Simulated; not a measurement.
**Cd$_{2}$TeSe (R3m)**

These are results of DFT r2SCAN, scalar-relativistic, plane waves, PAW, not measurements.

Settings: cutoff 500 eV, Γ-centred mesh 9×9×9 on the computed 4-atom cell, Gaussian smearing of 0.02 eV; no spin polarisation.

The structure is relaxed at this level of theory with its symmetry kept. Whether it is the stable form of this composition wasn't checked.

Symmetry: R3m, No. 160, trigonal system. Conventional cell: a = 4.488 Å, b = 4.488 Å, c = 21.989 Å, α = 90.00°, β = 90.00°, γ = 120.00°. Around Cd (site symmetry 3m) lie 1 Se at 2.65 Å and 3 Te at 2.80 Å. Cd (site symmetry 3m) is surrounded by 3 Se at 2.71 Å and 1 Te at 2.84 Å. Around Te (site symmetry 3m) lie 4 Cd at 2.80 to 2.84 Å. Se (site symmetry 3m) has 4 Cd at 2.65 to 2.71 Å as nearest neighbours.

```
Volume per atom                                                                                                                                                                                                                     : 31.96 Å³
Formation energy from the elements' standard states (uncorrected)                                                                                                                                                                   : -0.647 eV/atom
Generalised Kohn–Sham band gap                                                                                                                                                                                                      : 0.65 eV, direct at Γ
Löwdin character of the top 1 eV of the valence band                                                                                                                                                                                : Te 5p 70 %, Se 4p 21 %
Löwdin character of the lowest 1 eV of the conduction band                                                                                                                                                                          : Cd 5s 57 %, Se 4p 13 %, Te 5p 10 %, Se 4s 10 %, unprojected 5 %
Electron masses at the edge by Cartesian direction of the computed cell, whose vectors are (2.244, 1.296, 7.330), (-2.244, 1.296, 7.330), (0.000, -2.591, 7.330) Å (m_e; degenerate bands sorted by energy; no spin-orbit coupling) : x: 0.088; y: 0.088; z: 0.092
Hole masses at the edge by Cartesian direction of the computed cell, whose vectors are (2.244, 1.296, 7.330), (-2.244, 1.296, 7.330), (0.000, -2.591, 7.330) Å (m_e; degenerate bands sorted by energy; no spin-orbit coupling)     : x: 0.78, 0.081; y: 0.78, 0.081; z: 1.9, 1.9
Bader charges (e)                                                                                                                                                                                                                   : Cd (1 in the cell) 0.65, Cd (1 in the cell) 0.79, Te (1 in the cell) -0.61, Se (1 in the cell) -0.82
```

Spin-orbit coupling is left out, which matters for the bands of heavy elements.

Time and hardware: 6 of the runs behind this (inputs of 2 to 4 atoms) took 20 s to 7.2 min of wall time each (median 61 s), on one thread (processor not recorded). Among them: r2SCAN single point, 7.2 min. Launch command of the longest: `dft run input.yaml --threads 1 --pin off --max-ram 2560MiB --backend cpu --events-out ev --progress --plain --runs-dir out`. The program was a development build.
